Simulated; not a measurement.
Compressing SnO2: a fit and a missing row

SnO2, P4_2/mnm, a = 4.722 Å, c = 3.190 Å. The program: LDA, PAW, 420 eV, Γ-centred 6×6×6 mesh on 12 atoms, Gaussian smearing 0.02 eV; no spin polarisation. Shape and atoms are relaxed at each volume; pressure is positive in compression.

| V (Å³/atom) | P (GPa) |
| --- | --- |
| 10.435 | 35.38 |
| 10.791 | ? |
| 11.147 | 14.77 |
| 11.502 | 6.72 |
| 11.858 | -0.01 |
| 12.214 | -5.60 |
| 12.570 | -10.15 |
| 13.044 | -14.81 |

Problem. Take V0 = 11.858 Å³/atom, count pressures from its P0 = -0.01 GPa, fit the third-order Birch–Murnaghan form to the other rows, and predict the missing pressure.

Solution. With the Eulerian strain f = ½[(V0/V)^(2/3) − 1] and y = (P − P0)/[3f(1 + 2f)^(5/2)], the form is the line y = B0 + 1.5 B0 (B0′ − 4) f. Rows (f, y): 0.04448, 214.3; 0.02104, 211.2; 0.01026, 207.8; -0.00976, 200.6; -0.01906, 195.4; -0.03079, 187.8. Means f = 0.002695, y = 202.85; Σ(Δf)² = 0.003889, ΣΔfΔy = 1.363; the slope is their ratio. y = 201.9 + 350.5 f GPa, so B0 = 201.9 GPa and B0′ = 4 + 2 × (350.5)/(3 × 201.9) = 5.16. At V = 10.791, f = 0.03244, y = 213.27 and P = 24.28 GPa. The run gave 24.38 GPa, so the fit is 0.10 GPa too low, within the rms miss on the fitted rows (0.25 GPa).

The pressures describe a stiff oxide that hardens on compression: y rises from 187.8 GPa in the most expanded cell to 214.3 GPa in the most compressed. Strong, polar Sn–O bonds in a network of linked octahedra set the high modulus, and the hardening follows from overlap repulsion between filled shells, which grows faster than the attraction as the ions approach.

The rise isn't linear, however. The points bend below a straight line at both ends and lie above it in between, so the misses are systematic rather than random, and the fitted B0′ is an average over the strain range. The slope near V0 is steeper, and a fourth-order term would probably describe the curve better. The flattening under compression may reflect structural softening towards the CaCl2-type distortion known for rutile oxides, or a stress error from the finite plane-wave basis; the pressures alone can't separate these. Nor does a smooth curve show that the rutile phase remains the stable one at the highest pressures.

Wall times with 12 atoms in the input, where recorded: LDA fixed-volume relaxation (7 runs), 25 s to 4 min each on 2 threads of virtual AMD Turin (Zen 5); LDA cell relaxation, 67 s on 2 threads of AMD EPYC 7R43 (Zen 3). Launch command: `dft run input.yaml --threads 2 --pin off --max-ram 5120MiB --backend cpu --events-out ev --progress --plain --runs-dir out`. This isn't a like-for-like benchmark. The hosts were shared with other jobs. The program was a development build.
